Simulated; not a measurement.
# HgS (Fm-3m): settings compared

The runs below take HgS through relaxation of cell and atoms, with RPBE, PBEsol+D3(BJ).

Everything below comes from runs of the program. Logs are shortened: lines on timing, memory, paths and dates and some standing lists are left out, and cuts for length are marked.

## (1) The crystal as given

Symmetry: Fm-3m, No. 225, cubic system. Conventional cell: a = 5.582 Å, b = 5.582 Å, c = 5.582 Å, α = 90.00°, β = 90.00°, γ = 90.00°. Hg (site symmetry m-3m) has 6 S at 2.79 Å as nearest neighbours. Around S (site symmetry m-3m) lie 6 Hg at 2.79 Å.

Measurements of this composition are mostly on another form, of space group No. 152.

## (2) Relaxation of cell and atoms, RPBE

input.yaml reads:

```yaml
crystal:
  lattice:
    - [0.0, 2.790765, 2.790765]
    - [2.790765, 0.0, 2.790765]
    - [2.790765, 2.790765, 0.0]
  atoms:
    - { symbol: Hg, position: [0.0, 0.0, 0.0] }
    - { symbol: S, position: [0.5, 0.5, 0.5] }
kpoints:
  mp_grid: { grid: [8, 8, 8] }
scf:
  occupations: { method: fermi_dirac, width: 0.05 }
hamiltonian:
  xc: rpbe
  pseudopotentials: { kind: all_electron, lapw: { basis_error: 0.001 } }
output:
  forces: true
  stress: true
relax:
  f_tol: 0.01
  max_steps: 60
  cell: {}
```

Potentials or basis: all-electron LAPW, scalar-relativistic.

On the command line:

```
$ dft run input.yaml --threads 1 --pin off --max-ram 3072MiB --backend cpu --events-out ev --progress --plain --runs-dir out
```

The program printed:

```text
Warning: RAYON_NUM_THREADS=1 ignored (pool sized by the plan → 1); use --threads N
The last accepted step is kept in <dir> (removed where the run ends without a failure and the disk answers)
LAPW: plane waves up to 7.511 Å⁻¹, error target 1.0e-3 eV per atom; small_component_spin mean_spin; S in spheres of 1.172 Å, 14 of its electrons in bands, Dirac shells []; Hg in spheres of 1.535 Å, 34 of its electrons in bands, Dirac shells [] (how accurate: hamiltonian.pseudopotentials.lapw.basis_error, Limitations)
Engine: dft, aarch64-unknown-linux-gnu
Pseudopotentials: kind: all_electron
Pseudopotential: Hg, LAPW, valence charge 34, lapw/all_electron/scalar/gaussian/Hg, Koelling and Harmon's equation, gaussian nucleus
Pseudopotential: S, LAPW, valence charge 14, lapw/all_electron/scalar/gaussian/S, Koelling and Harmon's equation, gaussian nucleus
Functional definition: RPBE
  parameter kappa = 0.804
  parameter beta = 0.06672455060314922
  exchange = rpbe_x(kappa = kappa, mu = beta*pi^2/3)
  correlation = pbe_c(beta = beta)
Crystal: 2 atoms, lattice volume = 43.471 Å³
Basis set: ecut = 214.9407798639143 eV, 331 PW (Γ), exchange–correlation at level 2
Bands: 29, of which v1, the nominal top of the filled ones, is band 24 counted from 1 (23 counted from 0)
Symmetry: 48 space group operations
Space group: Fm-3m (ITA 225), of the structure as read, at distance tolerance 3.5e-5 Å
k-points: 29 of 512
Non-local potential: Hg, projectors of the file, none
Non-local potential: S, projectors of the file, none
Initial density: superposition of atomic densities (chi_scale 0.1, normalization cell, long waves kept (reshape's long-wave potential 0.00 eV rms))
Initial wavefunctions: plane waves of lowest kinetic energy (no species holds an atomic orbital)
Functional: x = rpbe, c = pbe(β = 0.06672455060314922)
iter 1 solved again at ethr=2.60e-3 eV; its pass at ethr=1.00e-1 eV (dr2=1.25e0 eV) is discarded
SCF iter   1: F=—  HF=-544710.940893 eV  |F-HF|=—  |Δ(HF+E_count)|=         —  Δρ=3.73e-2  dr2=1.25e0  ethr=2.60e-3  ⟨swp⟩=2.0  Hψ=5274  notcnv=0
preconditioner: auto → LDOS  [metal: Δε(μ)=0.071 eV  Ē_g=11.848 eV  σ=0.050 eV  W_gap=0.31  n_scr=14 (ndim 8)  ℏωp=23.9 eV  f_vac=0.079  D(μ)=0.95/eV (n_scr^D=8)  β→1.0]
iter 2 solved again at ethr=8.50e-5 eV; its pass at ethr=2.60e-3 eV (dr2=4.08e-2 eV) is discarded
SCF iter   2: F=—  HF=-544710.469285 eV  |F-HF|=—  |Δ(HF+E_count)|=   4.72e-1  Δρ=7.21e-3  dr2=4.07e-2  ethr=8.50e-5  ⟨swp⟩=2.0  Hψ=4376  notcnv=0
SCF iter   3: F=—  HF=-544710.466395 eV  |F-HF|=—  |Δ(HF+E_count)|=   2.89e-3  Δρ=8.55e-4  dr2=4.60e-4  ethr=8.49e-5  ⟨swp⟩=2.0  Hψ=2582  notcnv=0
SCF iter   4: F=—  HF=-544710.466396 eV  |F-HF|=—  |Δ(HF+E_count)|=   9.17e-7  Δρ=1.99e-4  dr2=2.37e-5  ethr=9.58e-7  ⟨swp⟩=2.5  Hψ=2457  notcnv=0
SCF iter   5: F=—  HF=-544710.466108 eV  |F-HF|=—  |Δ(HF+E_count)|=   2.88e-4  Δρ=1.20e-4  dr2=4.56e-6  ethr=4.94e-8  ⟨swp⟩=2.0  Hψ=2442  notcnv=0
SCF iter   6: F=—  HF=-544710.466115 eV  |F-HF|=—  |Δ(HF+E_count)|=   6.79e-6  Δρ=3.15e-5  dr2=2.53e-7  ethr=9.49e-9  ⟨swp⟩=3.0  Hψ=2569  notcnv=0
SCF iter   7: F=-544710.466116 eV  HF=-544710.466116 eV  |F-HF|=1.35e-8  |Δ(HF+E_count)|=   7.00e-7  Δρ=3.96e-6  dr2=2.96e-9  ethr=5.26e-10  ⟨swp⟩=3.0  Hψ=2627  notcnv=0
SCF 1 converged in 7 iterations: F = -544710.466116 eV  dr2 = 2.96e-9
relax step   1: F+E_penalty+E_count = -544710.46611578 eV  Δ(F+E_penalty+E_count) = +0.000e0 eV  max|allowed force component| = 8.546e-31 eV/Å  Δτ_max = 0.0000 Å  P = +1.885 GPa  Ω = 43.471 Å³  (7 SCF iters, accepted)
Crystal: 2 atoms, lattice volume = 45.514 Å³
Basis set: ecut = 208.4604307609758 eV, 331 PW (Γ), exchange–correlation at level 2
Initial density: handed on by an earlier stage of this run
Initial wavefunctions: those handed on with the density
iter 1 solved again at ethr=1.73e-7 eV; its pass at ethr=1.00e-1 eV (dr2=8.29e-5 eV) is discarded
SCF iter   1: F=—  HF=-544710.472068 eV  |F-HF|=—  |Δ(HF+E_count)|=         —  Δρ=3.57e-4  dr2=9.24e-5  ethr=1.73e-7  ⟨swp⟩=4.9  Hψ=4592  notcnv=0
preconditioner: auto → LDOS  [metal: Δε(μ)=0.059 eV  Ē_g=12.078 eV  σ=0.050 eV  W_gap=0.29  n_scr=14 (ndim 8)  ℏωp=23.4 eV  f_vac=0.113  D(μ)=1.26/eV (n_scr^D=14)  β→1.0]
iter 2 solved again at ethr=8.71e-9 eV; its pass at ethr=1.73e-7 eV (dr2=4.18e-6 eV) is discarded
SCF iter   2: F=—  HF=-544710.472037 eV  |F-HF|=—  |Δ(HF+E_count)|=   3.11e-5  Δρ=8.34e-5  dr2=4.18e-6  ethr=8.71e-9  ⟨swp⟩=2.0  Hψ=4257  notcnv=0
SCF iter   3: F=—  HF=-544710.472039 eV  |F-HF|=—  |Δ(HF+E_count)|=   2.13e-6  Δρ=1.39e-5  dr2=1.37e-7  ethr=8.71e-9  ⟨swp⟩=3.0  Hψ=2572  notcnv=0
SCF iter   4: F=—  HF=-544710.472039 eV  |F-HF|=—  |Δ(HF+E_count)|=   1.87e-7  Δρ=3.19e-6  dr2=3.12e-9  ethr=2.84e-10  ⟨swp⟩=2.5  Hψ=2461  notcnv=0
SCF iter   5: F=-544710.472039 eV  HF=-544710.472039 eV  |F-HF|=5.82e-10  |Δ(HF+E_count)|=   6.60e-8  Δρ=1.92e-6  dr2=2.36e-9  ethr=6.50e-12  ⟨swp⟩=3.0  Hψ=2700  notcnv=0
SCF 2 converged in 5 iterations: F = -544710.472039 eV  dr2 = 2.36e-9
relax step   2: F+E_penalty+E_count = -544710.47203866 eV  Δ(F+E_penalty+E_count) = -5.923e-3 eV  max|allowed force component| = 1.198e-30 eV/Å  Δτ_max = 0.0000 Å  P = -0.827 GPa  Ω = 45.514 Å³  (5 SCF iters, accepted)
Crystal: 2 atoms, lattice volume = 44.871 Å³
Basis set: ecut = 210.44628373468478 eV, 331 PW (Γ), exchange–correlation at level 2
iter 1 solved again at ethr=9.97e-9 eV; its pass at ethr=1.00e-1 eV (dr2=4.78e-6 eV) is discarded
SCF iter   1: F=—  HF=-544710.473835 eV  |F-HF|=—  |Δ(HF+E_count)|=         —  Δρ=1.13e-4  dr2=9.15e-6  ethr=9.97e-9  ⟨swp⟩=4.9  Hψ=4688  notcnv=0
preconditioner: auto → LDOS  [metal: Δε(μ)=0.063 eV  Ē_g=12.153 eV  σ=0.050 eV  W_gap=0.30  n_scr=14 (ndim 8)  ℏωp=23.5 eV  f_vac=0.100  D(μ)=1.23/eV (n_scr^D=14)  β→1.0]
iter 2 solved again at ethr=8.62e-10 eV; its pass at ethr=9.97e-9 eV (dr2=4.14e-7 eV) is discarded
SCF iter   2: F=—  HF=-544710.473832 eV  |F-HF|=—  |Δ(HF+E_count)|=   3.54e-6  Δρ=2.59e-5  dr2=4.14e-7  ethr=8.62e-10  ⟨swp⟩=2.0  Hψ=4300  notcnv=0
SCF iter   3: F=-544710.473832 eV  HF=-544710.473832 eV  |F-HF|=4.35e-8  |Δ(HF+E_count)|=   1.24e-7  Δρ=4.55e-6  dr2=1.53e-8  ethr=8.61e-10  ⟨swp⟩=3.0  Hψ=2550  notcnv=0
SCF 3 converged in 3 iterations: F = -544710.473832 eV  dr2 = 1.53e-8
relax step   3: F+E_penalty+E_count = -544710.47383184 eV  Δ(F+E_penalty+E_count) = -1.793e-3 eV  max|allowed force component| = 1.019e-30 eV/Å  Δτ_max = 0.0000 Å  P = -0.056 GPa  Ω = 44.871 Å³  (3 SCF iters, accepted)
Crystal: 2 atoms, lattice volume = 44.828 Å³
Basis set: ecut = 210.58054298161628 eV, 331 PW (Γ), exchange–correlation at level 2
iter 1 solved again at ethr=8.80e-11 eV; its pass at ethr=1.00e-1 eV (dr2=4.22e-8 eV) is discarded
SCF iter   1: F=—  HF=-544710.473839 eV  |F-HF|=—  |Δ(HF+E_count)|=         —  Δρ=1.14e-5  dr2=9.78e-8  ethr=8.80e-11  ⟨swp⟩=5.4  Hψ=4546  notcnv=0
preconditioner: auto → LDOS  [metal: Δε(μ)=0.063 eV  Ē_g=12.156 eV  σ=0.050 eV  W_gap=0.30  n_scr=14 (ndim 8)  ℏωp=23.5 eV  f_vac=0.100  D(μ)=1.23/eV (n_scr^D=14)  β→1.0]
iter 2 solved again at ethr=6.19e-12 eV; its pass at ethr=8.80e-11 eV (dr2=2.97e-9 eV) is discarded
SCF iter   2: F=-544710.473840 eV  HF=-544710.473840 eV  |F-HF|=5.13e-8  |Δ(HF+E_count)|=   1.97e-7  Δρ=2.31e-6  dr2=2.97e-9  ethr=6.19e-12  ⟨swp⟩=2.0  Hψ=4245  notcnv=0
SCF 4 converged in 2 iterations: F = -544710.473840 eV  dr2 = 2.97e-9
relax step   4: F+E_penalty+E_count = -544710.47383953 eV  Δ(F+E_penalty+E_count) = -7.683e-6 eV  max|allowed force component| = 8.577e-31 eV/Å  Δτ_max = 0.0000 Å  P = -0.002 GPa  Ω = 44.828 Å³  (2 SCF iters, accepted)
iter 1 solved again at ethr=5.77e-12 eV; its pass at ethr=1.00e-1 eV (dr2=2.77e-9 eV) is discarded
SCF iter   1: F=—  HF=-544710.473840 eV  |F-HF|=—  |Δ(HF+E_count)|=         —  Δρ=2.28e-6  dr2=2.96e-9  ethr=5.77e-12  ⟨swp⟩=6.0  Hψ=4989  notcnv=0  reapply=5
SCF iter   2: F=-544710.473840 eV  HF=-544710.473840 eV  |F-HF|=4.62e-8  |Δ(HF+E_count)|=   2.80e-7  Δρ=1.54e-6  dr2=2.09e-9  ethr=5.77e-12  ⟨swp⟩=3.0  Hψ=2706  notcnv=0
SCF 5 converged in 2 iterations: F = -544710.473840 eV  dr2 = 2.09e-9
relax step   5: F+E_penalty+E_count = -544710.47383981 eV  Δ(F+E_penalty+E_count) = -2.800e-7 eV  max|allowed force component| = 5.711e-31 eV/Å  Δτ_max = 0.0000 Å  P = -0.002 GPa  Ω = 44.828 Å³  stress off target by 1.69e-3 GPa  SCF on the basis re-selected at this cell (its energy is not comparable with the rows above)  (2 SCF iters)
basis re-selected at this cell: Δ(F+E_penalty+E_count) = -2.800e-7 eV, ΔP = -0.000 GPa vs the last step (what re-selecting the basis moved, after the strain that the cell walked since its last selection, with what the two solves' SCF thresholds leave and, on support functions, any second-order correction that the steps lacked; it is no measure of the basis error at this ecutwfc). This SCF's stress stands 1.69e-3 GPa from its target on what of the cell is left free (relax.cell.stress_tol is 5.00e-2 GPa) and its largest allowed force component is 5.71e-31 eV/Å (relax.f_tol is 1.00e-2 eV/Å): within both
SCF converged after 2 iterations
Free energy (F): -544710.473840 eV
Harris-Foulkes:  -544710.473840 eV  (|F-HF|=4.62e-8)
Internal energy: -544710.464603 eV  (E = F + TS)
E sigma→0 (E₀):  -544710.469222 eV
Entropy (-TS):   -0.009236 eV (-4.618 meV/atom)
Fermi energy:    11.824397 eV
--- Per-component energies (eV) ---
  E_band       = -2731.034238
  E_kinetic    = 621668.387531
  E_xc         = -10851.144097
  E_electrostatic = -1155527.708037  (all electrons and nuclei)
  E_smearing   = -0.009236  (= −TS)
  E_closure    = 0.000000  (closes the sum)
  E_atoms      = -544707.050806  (free atoms, spherical and without spin; not in F)
  Σ components = -544710.473840   (vs F -544710.473840, Δ=0.00e0)
  Basis errors (estimates in eV, not in F): energy 3.9e-4 per atom: plane waves 3.7e-4 (2.1e-4 summed), levels above the bands 2.3e-78, relativity 1.5e-7, radial functions 2.4e-5, core shells 3.1e-7; eigenvalues (radial functions only) 2.1e-6; not estimated: angular momenta, meshes, grids; target (lapw.basis_error) 1.0e-3; muffin-tin radii S 1.184 Å, Hg 1.551 Å
--- Forces (eV/Å), atoms counted from 1 ---
  atom   1  Hg    -0.00000000     0.00000000    -0.00000000
  atom   2  S      0.00000000    -0.00000000    -0.00000000
  max |Σ_I F_I| component: 6.98e-31 eV/Å
--- Stress (GPa, compression-positive) ---
       -0.001694      -0.000000      -0.000000
       -0.000000      -0.001694      -0.000000
       -0.000000      -0.000000      -0.001694
  P = ⅓ Tr σ = -0.0017 GPa (-0.017 kbar)
--- Relaxed structure (4 steps of the walk, 4 accepted, 1 SCFs on fresh bases) ---
  F+E_penalty+E_count = -544710.47383981 eV   max|allowed force component| = 5.711e-31 eV/Å   (the final SCF, on the basis selected at the relaxed cell)
  cell:  # Å, volume = 44.8281 Å³
    - [-3.6782215533860407e-34, 2.8195094676534374, 2.8195094676534374]
    - [2.8195094676534374, -4.442527624041307e-34, 2.8195094676534374]
    - [2.8195094676534374, 2.8195094676534374, -4.585834829606032e-34]
  atoms:
    - { symbol: Hg, position: [8.266921719365696e-36, -8.266921719365696e-36, -7.54805896116085e-36] }
    - { symbol: S, position: [0.5, 0.5, 0.5] }
```

It took 20 s on 1 thread of Arm Neoverse V1, shared host; peak memory 0.3 GiB.

Results:

```yaml
Free_energy: -544710.4738 eV
Relaxed_volume: 22.41 Å³/atom
Relaxed_cell: a = 3.987 Å, b = 3.987 Å, c = 3.987 Å, α = 60.00°, β = 60.00°, γ = 60.00°
Space_group_after_relaxing_to_0.05_Å: Fm-3m (No. 225)
Energy_gained_by_relaxing: 3.9 meV/atom
Ionic_steps: 5
Pressure_after_relaxing: 0.0 GPa
```

Step by step:
```csv
step,energy change (eV),largest force (eV/Å),volume (Å³)
1,0.0000,0.0000,43.47
2,-0.0059,0.0000,45.51
3,-0.0077,0.0000,44.87
4,-0.0077,0.0000,44.83
5,-0.0077,0.0000,44.83
```

Final structure:
```
Hg S
1.0
     0.00000    2.81951    2.81951
     2.81951    0.00000    2.81951
     2.81951    2.81951    0.00000
Hg S
1 1
Direct
  0.00000 0.00000 0.00000
  0.50000 0.50000 0.50000
```

(Part 1 of 2 ends here.)
